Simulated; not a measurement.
N2 on a (100) slab of Ta (Fm-3m (No. 225)), 4 planes, outer planes Ta (top) and Ta (bottom), 1 a cell of 35.0 Å², relaxed and still whole (its atoms last):

```
Ta N
1.0
     5.91368    0.00000    0.00000
     0.00000    5.91368    0.00000
     0.00000    0.00000   24.27241
Ta N
16 2
Direct
  0.25000 0.25000 0.32959
  0.25000 0.75000 0.32959
  0.75000 0.25000 0.32959
  0.75000 0.75000 0.32959
  0.50000 0.50000 0.41573
  0.50000 0.00000 0.41573
  0.00000 0.50000 0.41573
  0.00000 0.00000 0.41573
  0.80106 0.74912 0.50697
  0.70079 0.25596 0.50800
  0.30361 0.75979 0.50802
  0.20224 0.25911 0.50625
  0.95113 0.00628 0.58902
  0.05675 0.50570 0.59143
  0.44387 0.06705 0.59029
  0.55143 0.55649 0.59601
  0.60813 0.61425 0.72914
  0.59219 0.59975 0.68301
```

Level of theory: DFT PBE+D3(BJ), scalar-relativistic, plane waves, PAW. Cutoff 420 eV; k points 3×3×1 on the computed 18-atom cell (Γ-centred); Gaussian smearing, width 0.10 eV; no spin polarisation. The cell repeats along c with a dipole correction in the vacuum.

It binds with 1.05 eV a molecule against the clean slab and the free molecule (no zero-point or thermal terms); its shortest contact is N–Ta 2.14 Å. Take first-order desorption with no barrier to adsorption, no reaction on the face and an assumed prefactor of 10^13 s⁻¹.

(1) How long does a molecule stay at 573 K?

(2) Where does its peak lie in a desorption experiment heated at 5 K/s?

The molecule may also break up before it leaves, which wasn't tried.

Results:

(1) τ = ν⁻¹·exp(E/k_BT) with k_BT = 0.0494 eV: E/k_BT = 21.3, so τ ≈ 2×10^-4 s. At about one hit a site a second (10⁻⁶ mbar) the coverage is near τ × 1 s⁻¹, so a layer needs roughly 6×10^-3 mbar.

(2) The peak obeys E/(k_B·T_p²) = (ν/β)·exp(−E/k_BT_p). Solving gives T_p ≈ 395 K (E/k_BT_p = 30.9). An error of 0.1 eV in E moves it by about 38 K, and larger molecules have larger prefactors, which lowers it.

The reference crystal is the fcc form of Ta, which isn't its usual structure.

Wall time of the runs, where recorded: PBE+D3(BJ) cell relaxation, 4 s on 4 threads; PBE+D3(BJ) single point (3 runs, 2 to 18 atoms), 1.1 to 7.9 s each on 4 threads; PBE+D3(BJ) relaxation (4 runs, 2 to 18 atoms), 28 s to 4.6 min each on 1 to 4 threads. They ran on Arm Neoverse V1 or Intel Xeon 6975P-C (Granite Rapids), where recorded. Launch command of the longest: `dft run input.yaml --threads 4 --pin off --max-ram 12288MiB --backend cpu --events-out ev --progress --plain --runs-dir out`. This isn't a like-for-like benchmark. Some hosts were shared with other jobs. The program was a development build.
